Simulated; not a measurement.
From formation energies to a reaction energy: KClO3

Method: DFT PBE, scalar-relativistic, plane waves, PAW. All cells share a 420 eV cutoff and Γ-centred k meshes spaced about 0.3 Å⁻¹ or finer (0.25 for metals, 2π included). No spin polarisation.

Energies over the elements count from the elements' standard structures at the same level (Cl₂, O₂ as molecules), with no fitted energy shifts.

All energies are static (0 K, no zero-point motion).

A trial structure of KClO3 (reached from: RbPbBr3 type (Cm), changed on relaxing; relaxed: space group R3m (No. 160), a = 5.805 Å, c = 9.377 Å) has a formation energy of -0.723 eV/atom. At its composition the lowest mixture among the elements and 9 reference phases computed alike (others may be missing) consists of these:

```json
{"phase": "O2 (gas)", "source": "element", "ΔE_f (eV/atom)": "0.000"}
{"phase": "KCl (Fm-3m)", "source": "COD", "ΔE_f (eV/atom)": "-1.999"}
```

Question: Write the balanced decomposition and find its energy per atom, per formula unit and per mole of formula units.

Answer: Balancing K, Cl and O gives 2 KClO3 → 3 O2 + 2 KCl. The left side holds 10 atoms, and the products take 6/10 (O2) and 4/10 (KCl) of them. The mixture therefore lies at 6/10 × (0.000) + 4/10 × (-1.999) = -0.800 eV/atom. The reaction energy is -0.800 − (-0.723) = -0.077 eV/atom. Times 5 atoms that is -0.385 eV per KClO3, and times 96.485 it is -37 kJ per mole of KClO3. Decomposition is downhill, so the trial structure is unstable against this mixture. Entropy of the gas would favour the products further at finite temperature.
